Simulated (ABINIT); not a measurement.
Here is an ABINIT 10.8.3 (patched build) calculation.

File run.abi:

```
# Pseudopotentials
pp_dirpath "./"
pseudos "Ga.GGA_PBE-JTH.xml"

# Structure
acell 2.7784220849 3.28160879 4.2103547521 Angstrom
rprim
     1.0000000000     0.0000000000     0.0000000000
     0.0000000000     1.0000000000     0.0000000000
    -0.3190778872     0.0000000000     0.9477284959
ntypat 1
znucl 31
natom 2
typat 1 1
xred
     0.1345962700     0.7500000000     0.7701668300
     0.8654037300     0.2500000000     0.2298331700
chkprim 0
chksymtnons 0
tolsym 1.0e-6

# Plane-wave basis
ecut 462.593566 eV
pawecutdg 34.0
pawxcdev 0

# k points
kptopt 1
ngkpt 8 6 6
nshiftk 1
shiftk 0.0 0.0 0.0

# Exchange and correlation
ixc -116133

# Bands and occupations
nband 17
occopt 3
tsmear 0.05 eV

# SCF cycle
nstep 100
tolvrs 1.0e-9

# Output
iomode 3
prtwf 0
prtden 0
prteig 0
prtebands 0
enunit 2

# Relaxation
ionmov 2
ntime 60
tolmxf 0.0001
optcell 2
dilatmx 1.08
ecutsm 0.5
strtarget 3*-6.797862e-04 3*0.0
```

Potentials or basis: JTH PAW PBE v2.0.

The run is started by

```bash
$ abinit run.abi > log 2>&1
```

(1) What does it give for the band gap on the k mesh?

(2) Estimate the space group after relaxing (to 0.05 Å).

(3) Predict the relaxed cell.

(4) What does it give for the relaxed volume?

Answers

(1) none (metal or under the smearing width).

(2) Cmcm (No. 63).

(3) a = 2.543 Å, b = 3.160 Å, c = 3.892 Å, α = 90.00°, β = 109.14°, γ = 90.00°.

(4) 14.77 Å³/atom.

Caveat: the volume moved by over 15 %; the PAW data sets were made with another functional, which shifts forces and pressure a little.

Time and hardware: the PBEsol cell relaxation behind this (2 atoms in its input) took 12 min on one thread of AMD EPYC 7R43 (Zen 3). The host was shared, so the time is rough.
